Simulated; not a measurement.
# Deforming NiH

```xyz
2
Lattice="0.0000 1.8387 1.8387 1.8387 0.0000 1.8387 1.8387 1.8387 0.0000" Properties=species:S:1:pos:R:3 pbc="T T T"
Ni    0.0000    0.0000    0.0000
H     1.8387    1.8387    1.8387
```

Atom numbers follow the list: Ni1, H2.

Structure from Materials Project entry mp-24719 (possibly hypothetical), not relaxed further.

Spin polarisation is left out, and whether a magnetic state lies lower isn't shown here.

Method: DFT, LDA, all-electron LAPW, scalar-relativistic.

The runs use a Γ-centred 15×15×15 k mesh, Fermi–Dirac smearing of 0.05 eV, basis error target 0.5 meV/atom, no spin polarisation.

The unchanged cell is at -7.76 GPa.

In a metal, stresses and small energies carry noise from the k mesh.

x, y and z are the Cartesian axes of the cell as listed; fractional coordinates follow a strain, and an engineering shear is twice the off-diagonal strain component.

With z strained by +2 % at fixed volume: energy change +1 meV/atom; stress change (xx, yy, zz, yz, xz, xy) 1.27, 1.27, -2.06, 0.00, 0.00, 0.00 GPa, compression positive.

With xy engineering shear strain of -1 %: energy change under 1 meV/atom; stress change (xx, yy, zz, yz, xz, xy) 0.02, 0.02, -0.01, 0.00, 0.00, 0.76 GPa, compression positive.

With atom 1 (Ni) moved by (0.0500, 0.0000, 0.0000) Å: energy change under 1 meV/atom; stress change (xx, yy, zz, yz, xz, xy) 0.43, -0.03, -0.03, 0.00, 0.00, 0.00 GPa, compression positive; change of the force on Ni1 (-0.058, 0.000, 0.000) eV/Å.

Question: What force constant does this one finite step give for Ni1 along its displacement (all its periodic images move with it)?

Answer: k = −ΔF·u/|u|² = 1.16 eV/Å², so the force pulls the atom back.

Run times: 4 timed runs behind this (inputs of 2 atoms) took 23 to 44 s of wall time each, on one thread of Arm Neoverse V1 (where recorded). Launch command of the longest: `dft run input.yaml --threads 1 --pin off --max-ram 2048MiB --backend cpu --events-out ev --progress --plain --runs-dir out`. Some hosts were shared, and the program was a development build.
